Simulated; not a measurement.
Runs of the program on Nb2N. Symmetry: P-3m1, No. 164, trigonal system. Conventional cell: a = 3.157 Å, b = 3.157 Å, c = 4.857 Å, α = 90.00°, β = 90.00°, γ = 120.00°. Around Nb (site symmetry 3m) lie 3 N at 2.18 Å. N (site symmetry -3m) is surrounded by 6 Nb at 2.18 Å. The cell comes from a database or a generator and needn't be the stable form of this composition.

```csv
task,level,U,cell,hubbard projectors,double counting,gap on the mesh (eV),pressure (GPa),relaxed volume (Å³/atom)
relaxation of cell and atoms,RPBE+D3(BJ),-,relaxed,-,-,none,0.0,11.86
single point,PBE,-,as given,-,-,none,-3.4,-
relaxation of cell and atoms,RPBE+D4,-,relaxed,-,-,none,0.0,13.55
relaxation of cell and atoms,RPBE,-,relaxed,-,-,none,0.0,(b)
relaxation of cell and atoms,LDA+U,Nb d U = 8 eV,relaxed,ortho-atomic (the default),fll (the default),none,0.0,(a)
```

Alike in all rows: potentials or basis built-in PAW; no spin polarisation; k mesh 10 × 10 × 6; cutoff (eV) 420; smearing fermi-dirac 0.05 eV.

Q: Fill in the values left out.

A: (a) 14.17; (b) 14.00.

Caveats: the plane-wave basis is chosen anew once the cell has moved, so the energies of steps on either side of that aren't comparable (some runs); the PAW data sets come from PBE, with cores solved anew for the run's functional, which leaves a small shift of forces and pressure (some runs); pairwise dispersion overbinds metals, which lowers pressure and volume (some runs); the volume moved by over 15 % (some runs); U without spin polarisation on a metal has little footing (some runs).

A k mesh can miss the band edges, and the runs leave out spin-orbit coupling on Nb.

A gap of «none» marks a metal or a gap under the smearing width.

Wall times with 3 atoms in the input: PBE single point, 1.7 s; RPBE cell relaxation, 9 s; RPBE+D3(BJ) cell relaxation, 13 s; RPBE+D4 cell relaxation, 13 s; LDA+U cell relaxation, 18 s. They ran on 2 threads of Arm Neoverse V2. Launch command: `dft run input.yaml --threads 2 --pin off --max-ram 5632MiB --backend cpu --events-out ev --progress --plain --runs-dir out`. The times give a sense of scale, and aren't a controlled comparison. The hosts were shared, and the program was a development build.
